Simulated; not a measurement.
## A series in volume per atom on InSe

All results are calculated. Periodic Kohn-Sham DFT of a crystal at fixed atoms; pressure and stress are positive in compression; the energy is the free energy less that of spherical unpolarised free atoms; site moments are those in the method's own spheres, positive along +z.

Cell of the first row (space group R3m, No. 160):
```
InSe
1.0
      1.9592     1.1311     8.1469
     -1.9592     1.1311     8.1469
      0.0000    -2.2623     8.1469
In Se
2 2
Direct
  0.00000 0.00000 0.00000
  0.11220 0.11220 0.11220
  0.61550 0.61550 0.61550
  0.83000 0.83000 0.83000
```

Settings of every row: method all-electron LAPW; functional PBE; relativity scalar; k mesh 7x7x7; filling fermi-dirac; smearing width 0.01 eV; basis error target 1 meV/atom; nucleus gaussian.

Atom start moment: 0 on all atoms.

Limits: a layered crystal: even scaling strains the bonds within the layers, so this curve is stiffer than the crystal under pressure.

Limits of some rows: small gap, it may come from the mesh (row 5, 6, 7, 8, 9).

```
row  volume per atom (Å³)  energy less free atoms (eV/atom)  pressure (GPa)
  1                27.081                           -3.4685           6.998
  2                27.657                           -3.4909           5.484
  3                28.234                                 ?               ?
  4                28.522                            -3.515             3.5
  5                 28.81                           -3.5207           2.908
  6                29.098                           -3.5254           2.347
  7                29.386                           -3.5292           1.816
  8                29.962                           -3.5339           0.837
  9                30.538                           -3.5353          -0.041
```

Question: what energy less free atoms and pressure should row 3 give?

Worked fit of energy less free atoms. Take u = (V_r/V)^(2/3) − 1 with V_r = 28.954 Å³ an atom, which is twice the finite (Eulerian) strain; such expansions in the strain, on which the Birch-Murnaghan equation of state is built, carry the rest volume and the bulk modulus. The shown rows have u = 0.04559, 0.03102, 0.01007, 0.00333, -0.0033, -0.00982, -0.02256, -0.03489. Least squares give energy less free atoms = −3.5232 + 0.7102 × u + 10.557 × u² + 4.1 × u³ eV/atom; a parabola predicts inner rows, each left out in turn, worse (root mean square 7.1e-05 against 3.4e-05 eV/atom). All shown rows lie on it to the printed digit. Its lowest point lies at u = -0.0343, or V = 30.51 Å³ an atom, and the curvature there gives the bulk modulus at fixed shape and fractions, B = (4/9)(1 + u)² E″(u)/V = 44.1 GPa. Letting shape and atoms relax would as a rule lower it, by much in layered, chain or molecular crystals. The withheld row has u = 0.01693, so the fit gives −3.5232 + 0.7102 × (0.01693) + 10.557 × (0.01693)² + 4.1 × (0.01693)³ = -3.5081 eV/atom.

The calculation gave -3.5081 eV/atom. The fit meets it to the printed digit.

Worked fit of pressure. Take u = (V_r/V)^(2/3) − 1 with V_r = 28.954 Å³ an atom, which is twice the finite (Eulerian) strain; such expansions in the strain, on which the Birch-Murnaghan equation of state is built, carry the rest volume and the bulk modulus. The shown rows have u = 0.04559, 0.03102, 0.01007, 0.00333, -0.0033, -0.00982, -0.02256, -0.03489. Least squares give pressure = 2.6236 + 84.55 × u + 241.22 × u² + 193 × u³ GPa; a parabola predicts inner rows, each left out in turn, worse (root mean square 0.003 against 0.00046 GPa). All shown rows lie on it to the printed digit. The pressure vanishes at u = -0.0343, or V = 30.51 Å³ an atom, and there the bulk modulus at fixed shape and fractions is B = −V dP/dV = (2/3)(1 + u) dP/du = 44.2 GPa. Letting shape and atoms relax would as a rule lower it, by much in layered, chain or molecular crystals. The withheld row has u = 0.01693, so the fit gives 2.6236 + 84.55 × (0.01693) + 241.22 × (0.01693)² + 193 × (0.01693)³ = 4.125 GPa.

The calculation gave 4.126 GPa. The fit lies 0.001 GPa (0.014 % of the column's range) below it, one unit of the last digit.

Cost: 9 timed runs behind this (inputs of 4 atoms) needed 79 s to 2.8 min of wall time each (median 90 s), on one thread of various Arm Neoverse and Intel Xeon processors. Launch command: `dft run input.yaml --threads 1 --pin off --max-ram 4096MiB --backend cpu --events-out ev --progress --plain --runs-dir out`. The hosts were shared with other jobs. The program was a development build.
